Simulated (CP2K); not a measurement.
# MnRh (Pm-3m) in CP2K: reference runs

Reference runs on MnRh: the cell as given and a disturbed copy.

All numbers are computed with CP2K 2026.2; they aren't measurements. Logs are shortened: lines on timing, memory, paths and dates and some standing lists are left out, and cuts for length are marked.

### 1 Starting point

Symmetry: Pm-3m, No. 221, cubic system. The conventional cell has a = 3.044 Å, b = 3.044 Å, c = 3.044 Å, α = 90.00°, β = 90.00°, γ = 90.00°. Rh (site symmetry m-3m) has 8 Mn at 2.64 Å as nearest neighbours. Mn (site symmetry m-3m) is surrounded by 8 Rh at 2.64 Å.

### 2 Single point, PBEsol, collinear spin, ferromagnetic start

Contents of mnrh_scf.inp:

```
&GLOBAL
  PROJECT mnrh_scf
  RUN_TYPE ENERGY_FORCE
  PRINT_LEVEL LOW
&END GLOBAL
&FORCE_EVAL
  METHOD QS
  STRESS_TENSOR ANALYTICAL
  &DFT
    BASIS_SET_FILE_NAME BASIS_MOLOPT_UZH
    BASIS_SET_FILE_NAME BASIS_MOLOPT_UCL
    POTENTIAL_FILE_NAME POTENTIAL_UZH
    UKS T
    MULTIPLICITY 7
    &MGRID
      CUTOFF 500
      REL_CUTOFF 60
      NGRIDS 5
    &END MGRID
    &QS
      METHOD GPW
      EPS_DEFAULT 1.0E-10
    &END QS
    &KPOINTS
      SCHEME MONKHORST-PACK 9 9 9
      GAMMA_CENTERED T
      SYMMETRY T
      SYMMETRY_BACKEND SPGLIB
    &END KPOINTS
    &SCF
      SCF_GUESS ATOMIC
      EPS_SCF 1.0E-6
      MAX_SCF 150
      ADDED_MOS 16 22
      CHOLESKY OFF
      EPS_EIGVAL 1.0E-7
      &DIAGONALIZATION ON
        ALGORITHM STANDARD
      &END DIAGONALIZATION
      &MIXING ON
        METHOD PULAY_MIXING
        ALPHA 0.4
        BETA 1.5
        NBUFFER 6
      &END MIXING
      &SMEAR ON
        METHOD FERMI_DIRAC
        ELECTRONIC_TEMPERATURE [K] 580.226
      &END SMEAR
    &END SCF
    &XC
      &XC_FUNCTIONAL
        &PBE
          PARAMETRIZATION PBESOL
        &END PBE
      &END XC_FUNCTIONAL
    &END XC
    &PRINT
      &KPOINTS ON
      &END KPOINTS
      &MULLIKEN ON
      &END MULLIKEN
      &MO ON
        ENERGIES T
        OCCUPATION_NUMBERS T
        &EACH
          QS_SCF 0
        &END EACH
        ADD_LAST NUMERIC
      &END MO
      &LOWDIN ON
      &END LOWDIN
      &HIRSHFELD ON
        SHAPE_FUNCTION DENSITY
      &END HIRSHFELD
      &E_DENSITY_CUBE ON
        STRIDE 2
      &END E_DENSITY_CUBE
      &V_HARTREE_CUBE ON
        STRIDE 2
      &END V_HARTREE_CUBE
      &ELF_CUBE ON
        STRIDE 2
      &END ELF_CUBE
    &END PRINT
  &END DFT
  &SUBSYS
    &CELL
      A 3.0440000000 0.0000000000 0.0000000000
      B 0.0000000000 3.0440000000 0.0000000000
      C 0.0000000000 0.0000000000 3.0440000000
      PERIODIC XYZ
    &END CELL
    &COORD
      SCALED
      Rh  0.5000000000 0.5000000000 0.5000000000
      Mn  0.0000000000 0.0000000000 0.0000000000
    &END COORD
    &KIND Rh
      BASIS_SET TZVP-MOLOPT-PBE-GTH-q17
      POTENTIAL GTH-PBE-q17
      MAGNETIZATION 0.6
    &END KIND
    &KIND Mn
      BASIS_SET TZVP-MOLOPT-SR-GTH-q15
      POTENTIAL GTH-PBE-q15
      POTENTIAL_FILE_NAME GTH_POTENTIALS
      MAGNETIZATION 4.0
    &END KIND
    &PRINT
      &ATOMIC_COORDINATES ON
      &END ATOMIC_COORDINATES
      &CELL ON
      &END CELL
    &END PRINT
  &END SUBSYS
  &PRINT
    &FORCES ON
    &END FORCES
    &STRESS_TENSOR ON
    &END STRESS_TENSOR
  &END PRINT
&END FORCE_EVAL
```

Potentials or basis: POTENTIAL_UZH Rh GTH-PBE-q17; GTH_POTENTIALS Mn GTH-PBE-q15; TZVP-MOLOPT-PBE-GTH, TZVP-MOLOPT-SR-GTH basis.

Launch:

```bash
$ OMP_NUM_THREADS=1 cp2k.psmp -i mnrh_scf.inp -o mnrh_scf.out
```

mnrh_scf.out:

```text

 CP2K| version string:                                       CP2K version 2026.2
 CP2K| Input file name                                              mnrh_scf.inp

 GLOBAL| Force Environment number                                              1
 GLOBAL| Basis set file name                                    BASIS_MOLOPT_UZH
 GLOBAL| Potential file name                                       POTENTIAL_UZH
 GLOBAL| MM Potential file name                                     MM_POTENTIAL
 GLOBAL| Coordinate file name                                      __STD_INPUT__
 GLOBAL| Method name                                                        CP2K
 GLOBAL| Project name                                                   mnrh_scf
 GLOBAL| Run type                                                   ENERGY_FORCE
 GLOBAL| FFT library                                                       FFTW3
[... 8 lines left out ...]
 GLOBAL| CPU model name                                                  UNKNOWN

 CELL| Volume [angstrom^3]:                                            28.205509
 CELL| Vector a [angstrom]:       3.044     0.000     0.000   |a| =     3.044000
 CELL| Vector b [angstrom]:       0.000     3.044     0.000   |b| =     3.044000
 CELL| Vector c [angstrom]:       0.000     0.000     3.044   |c| =     3.044000
 CELL| Angle (b,c), alpha [degree]:                                    90.000000
 CELL| Angle (a,c), beta  [degree]:                                    90.000000
 CELL| Angle (a,b), gamma [degree]:                                    90.000000
 CELL| Numerically orthorhombic:                                             YES
 CELL| Periodicity                                                           XYZ

 CELL_REF| Volume [angstrom^3]:                                        28.205509
 CELL_REF| Vector a [angstrom     3.044     0.000     0.000   |a| =     3.044000
 CELL_REF| Vector b [angstrom     0.000     3.044     0.000   |b| =     3.044000
 CELL_REF| Vector c [angstrom     0.000     0.000     3.044   |c| =     3.044000
 CELL_REF| Angle (b,c), alpha [degree]:                                90.000000
 CELL_REF| Angle (a,c), beta  [degree]:                                90.000000
 CELL_REF| Angle (a,b), gamma [degree]:                                90.000000
 CELL_REF| Numerically orthorhombic:                                         YES
 CELL_REF| Periodicity                                                       XYZ

[... 9 lines left out ...]

  Total number of            - Atomic kinds:                                   2
                             - Atoms:                                          2
                             - Shell sets:                                     2
                             - Shells:                                        22
                             - Primitive Cartesian functions:                 13
                             - Cartesian basis functions:                     82
                             - Spherical basis functions:                     70

  Maximum angular momentum of- Orbital basis functions:                        3
                             - Local part of the GTH pseudopotential:          2
                             - Non-local part of the GTH pseudopotential:      4

 MODULE QUICKSTEP: ATOMIC COORDINATES IN ANGSTROM

   Atom Kind Element         X             Y             Z       Z(eff)     Mass
      1    1 Rh   45      1.522000      1.522000      1.522000  17.0000 102.9055
      2    2 Mn   25      0.000000      0.000000      0.000000  15.0000  54.9380

 SCF PARAMETERS         Density guess:                                    ATOMIC
                        --------------------------------------------------------
                        max_scf:                                             150
                        max_scf_history:                                       0
                        max_diis:                                              4
[... 5 lines left out ...]
                        --------------------------------------------------------
                        level_shift [a.u.]:                             0.000000
                        added MOs                                        16   22
                        --------------------------------------------------------
                        Mixing method:                              PULAY_MIXING
                                                charge density mixing in g-space
                        --------------------------------------------------------
[... 9 lines left out ...]
 *******************************************************************************
 BRILLOUIN| K-point scheme                                        Monkhorst-Pack
 BRILLOUIN| K-Point grid                                             9    9    9
 BRILLOUIN| Gamma-centered k-point mesh                                     ON
 BRILLOUIN| K-point symmetry accuracy                               0.100000E-05
 BRILLOUIN| K-Point point group symmetrization                                ON
 BRILLOUIN| Symmetry backend                                             SPGLIB
 BRILLOUIN| Symmetry reduction method                                    SPGLIB
 BRILLOUIN| Wavefunction type                                            COMPLEX
 BRILLOUIN| List of Kpoints [2 Pi/Bohr]                                       35
 BRILLOUIN| Number           Weight            X              Y              Z
 BRILLOUIN|     1           0.01097       -0.44444       -0.44444       -0.44444
 BRILLOUIN|     2           0.03292       -0.44444       -0.44444       -0.33333
 BRILLOUIN|     3           0.03292       -0.44444       -0.44444       -0.22222
[... 54 lines left out ...]
  ------------------------------------------------------------------------------
     1 NoMix/Diag. 0.40E+00   11.3     1.12789494      -213.8797700817 -2.14E+02
     2 Pulay/Diag. 0.40E+00   10.1     0.08532277      -215.5451193364 -1.67E+00
     3 Pulay/Diag. 0.40E+00   10.1     0.09328445      -213.7155755596  1.83E+00
     4 Pulay/Diag. 0.40E+00   10.2     0.06053638      -213.1540992985  5.61E-01
     5 Pulay/Diag. 0.40E+00   10.3     0.01417219      -213.5263742282 -3.72E-01
     6 Pulay/Diag. 0.40E+00   10.1     0.00923834      -213.4307743532  9.56E-02
     7 Pulay/Diag. 0.40E+00   10.3     0.00294619      -213.4816708045 -5.09E-02
     8 Pulay/Diag. 0.40E+00   10.2     0.00279506      -213.4533891758  2.83E-02
     9 Pulay/Diag. 0.40E+00   10.3     0.00147193      -213.4295069538  2.39E-02
    10 Pulay/Diag. 0.40E+00   10.3     0.00093110      -213.4175953191  1.19E-02
    11 Pulay/Diag. 0.40E+00   10.3     0.00051364      -213.4158607032  1.73E-03
    12 Pulay/Diag. 0.40E+00   10.2     0.00008515      -213.4177124949 -1.85E-03
    13 Pulay/Diag. 0.40E+00   10.3     0.00003194      -213.4164379517  1.27E-03
    14 Pulay/Diag. 0.40E+00   10.2     0.00006279      -213.4145012237  1.94E-03
    15 Pulay/Diag. 0.40E+00   10.3     0.00005385      -213.4111974499  3.30E-03
    16 Pulay/Diag. 0.40E+00   10.3     0.00032447      -213.4087446080  2.45E-03
    17 Pulay/Diag. 0.40E+00   10.2     0.00028976      -213.4100944028 -1.35E-03
    18 Pulay/Diag. 0.40E+00   10.3     0.00001023      -213.4157357124 -5.64E-03
    19 Pulay/Diag. 0.40E+00   10.5     0.00000474      -213.4165092562 -7.74E-04
    20 Pulay/Diag. 0.40E+00   10.4     0.00000342      -213.4165287391 -1.95E-05
    21 Pulay/Diag. 0.40E+00   10.3     0.00000043      -213.4165441455 -1.54E-05

  *** SCF run converged in    21 steps ***

  Electronic density on regular grids:        -31.9999999996        0.0000000004
  Core density on regular grids:               31.9999999990       -0.0000000010
  Total charge density on r-space grids:       -0.0000000006
  Total charge density g-space grids:          -0.0000000006

  Overlap energy of the core charge distribution:               0.00000000000000
  Self energy of the core charge distribution:               -371.24372355808123
  Core Hamiltonian energy:                                     94.44127144244193
  Hartree energy:                                              86.02208505590569
  Exchange-correlation energy:                                -22.63558190406637
  Electronic entropic energy:                                  -0.00059518074221
  Fermi energy:                                                 0.51849234136869

  Total energy:                                              -213.41654414546059
  Total energy (extrapolated to T->0):                       -213.41624655508949

 MO| ALPHA EIGENVALUES AND OCCUPATION NUMBERS FOR K POINT 1
 MO|
 MO|  Index      Eigenvalue [a.u.]        Eigenvalue [eV]             Occupation
 MO|      1              -2.553673             -69.488970               1.000000
 MO|      2              -2.359137             -64.195395               1.000000
 MO|      3              -1.300260             -35.381883               1.000000
 MO|      4              -1.300215             -35.380651               1.000000
 MO|      5              -1.300215             -35.380651               1.000000
 MO|      6              -1.184770             -32.239222               1.000000
[... 560 lines left out ...]
 MO|     34               1.866086              50.778786               0.000000
 MO|     35               1.948625              53.024780               0.000000
 MO| Sum:                                                              13.999998
 MO| E(Fermi):            0.518492 a.u.         14.108894 eV

 [... the levels of further k-points ...]

  Integrated spin density:                                          4.0875285051
  Integrated absolute spin density:                                 4.1412400031

 The sum of alpha and beta density is written in Cube    file format to the file:

 mnrh_scf-ELECTRON_DENSITY-1_0.cube

 The spin density is written in Cube    file format to the file:

 mnrh_scf-SPIN_DENSITY-1_0.cube

 !-----------------------------------------------------------------------------!
                     Mulliken Population Analysis

 #  Atom  Element  Kind  Atomic population (alpha,beta) Net charge  Spin moment
       1     Rh       1         8.728942     8.498129    -0.227070     0.230813
       2     Mn       2         9.314823     5.458107     0.227070     3.856715
 # Total charge and spin       18.043764    13.956236     0.000000     4.087529

 !-----------------------------------------------------------------------------!

 !-----------------------------------------------------------------------------!
                           Hirshfeld Charges

  #Atom  Element  Kind  Ref Charge     Population       Spin moment  Net charge
      1       Rh     1      17.000    8.748   8.182            0.565      0.070
      2       Mn     2      15.000    9.296   5.774            3.522     -0.070

  Total Charge                                                           -0.000
 !-----------------------------------------------------------------------------!

 LOWDIN POPULATION ANALYSIS

 #  Atom  Element  Kind  Atomic population (alpha,beta) Net charge  Spin moment
       1     Rh       1         8.831607     8.306316    -0.137923     0.525291
       2     Mn       2         9.212157     5.649920     0.137923     3.562237
 # Total charge and spin       18.043764    13.956236     0.000000     4.087529

               ----- ELF is computed on the real space grid -----

 ELF is written in Cube    file format to the file:

 mnrh_scf-ELF_S1-1_0.cube

 ELF is written in Cube    file format to the file:

 mnrh_scf-ELF_S2-1_0.cube

 ENERGY| Total FORCE_EVAL ( QS ) energy [hartree]           -213.416530524047857

 FORCES| Atomic forces [hartree/bohr]
 FORCES|   Atom     x               y               z               |f|
 FORCES|      1 -2.93398242E-11 -2.93807489E-11 -2.93530100E-11   5.08493154E-11
 FORCES|      2  3.00638086E-09  3.00641406E-09  3.00636371E-09   5.20721366E-09
 FORCES| Sum     2.97704103E-09  2.97703332E-09  2.97701070E-09
 FORCES| Total atomic force                                       5.15636436E-09

 STRESS| Analytical stress tensor [bar]
 STRESS|                        x                   y                   z
 STRESS|      x       -8.69270596725E+04   1.73707910044E-03   1.73546063230E-03
 STRESS|      y        1.73707910044E-03  -8.69270596723E+04   1.73626208433E-03
 STRESS|      z        1.73546063230E-03   1.73626208433E-03  -8.69270596723E+04
 STRESS| 1/3 Trace                                            -8.69270596724E+04
 STRESS| Determinant                                          -6.56848132189E+14

 STRESS| Eigenvectors and eigenvalues of the analytical stress tensor [bar]
 STRESS|                        1                   2                   3
 STRESS| Eigenvalues  -8.69270614095E+04  -8.69270614078E+04  -8.69270561998E+04
 STRESS|      x           0.707129106982     -0.408337766277      0.577259642354
 STRESS|      y          -0.707084398629     -0.408038437359      0.577526005348
 STRESS|      z           0.000281556574      0.816556735487      0.577265119729
```

It took 4.3 min on 1 thread of Arm Neoverse V1, shared host; peak memory 0.47 GiB.

Results:

```yaml
Free_energy: -5807.3591 eV
Pressure: -8.7 GPa
Net_moment: 4.09 μB per cell
Absolute_moment: 4.14 μB per cell
Site_moments: Rh +0.23; Mn +3.86 μB
Mulliken_charges: Rh -0.23; Mn +0.23 e
Hirshfeld_charges: Rh +0.07; Mn -0.07 e
```

Caveat: Mulliken charges move with the basis; the potentials were made for another functional, which shifts forces and pressure; the basis of atomic orbitals isn't converged, which shifts pressures, moduli and gaps.

[end of part 1 of 2]
